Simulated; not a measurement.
## Na2PH11O8: ²³Na NMR of the central transition

Cell: a Materials Project structure (computed, not necessarily an observed phase), atoms as given.

Space group Pmn2_1 (No. 31); a = 7.1734, b = 6.4387, c = 9.3105 Å.

```
site  Wyckoff  site symmetry       x       y       z
 Na1       2a            m..  0.5000  0.5024  0.1526
 Na3       2a            m..  0.5000  0.4608  0.7285
  H5       2a            m..  0.5000  0.8983  0.6475
  H7       4b              1  0.7137  0.2179  0.3595
 H11       4b              1  0.6659  0.4515  0.3945
 H15       4b              1  0.8885  0.8137  0.4565
 H19       4b              1  0.7086  0.8518  0.2518
 H23       4b              1  0.7472  0.8661  0.0847
   P       2a            m..  0.5000  0.8531  0.4980
 O29       2a            m..  0.5000  0.6155  0.4844
 O31       4b              1  0.6795  0.9552  0.4370
 O35       4b              1  0.7320  0.3614  0.3248
 O39       2a            m..  0.0000  0.7224  0.4597
 O41       4b              1  0.7303  0.7673  0.1647
```

One atom of each set is listed.

Level of theory: DFT, PBE, plane waves and PAW, scalar-relativistic, 420 eV cutoff, Γ-centred 3×3×3 k-points, Fermi–Dirac smearing 0.02 eV.

²³Na has I = 3/2 and Q = 104.0 mb (Pyykkö 2018); at 11.7 T its Larmor frequency is ν₀ = 131.8 MHz. Only the quadrupole interaction is simulated: positions count from each site's isotropic chemical shift, and J coupling is left out, as are shift anisotropy and dipolar coupling, which fast spinning averages.

(1) What does the ²³Na spectrum (fast magic-angle spinning) show for each site?

Answers

(1) 

```
site         first shell  C_Q (MHz)     η  P_Q (MHz)  δ_QIS (ppm)  breadth (kHz)
 Na1  5 O at 2.31–2.48 Å      -1.73  0.91       1.95        -5.49           1.61
 Na3  6 O at 2.41–2.50 Å       1.24  0.59       1.31        -2.47          0.753
```

δ_QIS = −(ν_Q²/30ν₀²)[I(I+1) − 3/4](1 + η²/3) × 10⁶ ppm with ν_Q = 3|C_Q|/[2I(2I−1)]; it falls as 1/B₀² in ppm, and the breadth as 1/B₀ in kHz.

Time and hardware: the run behind this (44 atoms in its input) took 47 s (wall time) on one thread of Intel Xeon Platinum 8488C (Sapphire Rapids). Launch command: `dft run input.yaml --threads 1 --pin off --max-ram 2560MiB --backend cpu --events-out ev --progress --plain --runs-dir out`. The host was shared, and the program was a development build.
